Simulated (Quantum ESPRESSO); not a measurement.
Crystal: KNbO3.

```
CELL_PARAMETERS angstrom
4.02918 0.00000 0.00000
0.00000 4.02918 0.00000
0.00000 0.00000 4.02918
ATOMIC_POSITIONS crystal
Nb 0.50997 0.49417 0.51066
K 0.99387 0.01442 0.00168
O 0.49824 0.48978 0.00710
O 0.49354 0.00666 0.49270
O 0.00645 0.49174 0.49893
```

The cell comes from a database or a generator and needn't be the stable form of this composition.

The cell isn't the ideal one: atoms moved at random, drawn with an rms of 0.05 Å.

```yaml
Program: Quantum ESPRESSO 7.5
Task: Berry-phase polarisation
Functional: RPBE
Potentials_or_basis: PseudoDojo 0.5 SR PBE standard
Cutoff: 1143 eV
Density_cutoff: 4572 eV
k_mesh: 4 × 4 × 4
Occupations: fermi-dirac, width 0.05 eV
Spin: no spin polarisation
Mixing_beta: 0.5
Most_SCF_iterations: 120
SCF_threshold: 1e-09 Ry
k_points_per_string: 8 × 8 × 8
```

The first run showed a gap, so the response started from a second, tighter run with fixed occupations.

Question: What formal polarisation does the Berry-phase calculation give along the three lattice vectors?

Answer: -0.436, 0.437, -0.429 C/m², each defined up to a quantum of 0.987, 0.987, 0.987 C/m², that is -0.441, 0.443, -0.435 of the quanta. A formal value alone isn't measurable: only its change along an insulating path is.

Berry phases in units of 2π:
| direction | ionic | electronic | their sum is defined modulo |
| --- | --- | --- | --- |
| a1 | -0.436 | -0.005 | 1 |
| a2 | 0.483 | -0.040 | 1 |
| a3 | -0.354 | -0.081 | 1 |

The Quantum ESPRESSO run behind this (5 atoms in its input) took 6.7 min of wall time on one thread of Arm Neoverse V1. The host was shared with other jobs, which can slow a run.
